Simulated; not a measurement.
# MoN: energy along a strain

MoN, P-6m2, a = 2.873 Å, c = 2.848 Å. The structure is a Materials Project entry; whether it is the stable form wasn't checked. The program: PBE, PAW, 420 eV, Γ-centred 24×24×22 mesh on 2 atoms, Gaussian smearing 0.15 eV; no spin polarisation. Cell vectors (Å): 2.873 0.000 0.000; -1.437 2.488 0.000; 0.000 0.000 2.848. The cell is strained by x per cent times the pattern (0 0 1 0 0 0) in the order xx yy zz yz xz xy (engineering shears), with fractional coordinates held. y is the free energy over the start, V0 = 10.180 Å³/atom.

| x (%) | y (meV/atom) |
| --- | --- |
| -6.00 | ? |
| -4.50 | 51.67 |
| -3.00 | 22.40 |
| -1.50 | 5.53 |
| 0.00 | 0.00 |
| 1.50 | 4.82 |
| 3.00 | 19.12 |
| 4.50 | 42.07 |
| 5.25 | 56.53 |
| 6.00 | 72.84 |

Q: Fit y = c1 x + c2 x² + c3 x³ to the other rows, get the stiffness along the pattern, and predict the missing energy.

A: Least squares on the rows shown. y = −0.15758 x + 2.3143 x² − 0.044333 x³. The clamped-ion stiffness p·C·p = 2 × 23.14 eV × 160.2 / 10.180 Å³ = 728 GPa, which is C33 in these axes; c1 is there for the stress left in the start, which by itself gives a slope of -0.13 meV/atom per %. At x = -6.00 the fit asked for gives 93.84 meV/atom. The run gave 94.43 meV/atom, so the fit is 0.59 meV/atom too low, 0.62 % of the span of the series, against an rms of 0.05 meV/atom on the fitted rows. The row lies outside the fitted range. With a term in x⁴ added, a fit to the same known rows predicts 94.42 meV/atom, so most of the miss is curvature that the known rows already hold.

Spin polarisation was left out, and a magnetic state may lie lower.

Cost: 10 runs of about 3.5 core-minutes in all, on Arm Neoverse V1 (shared hosts).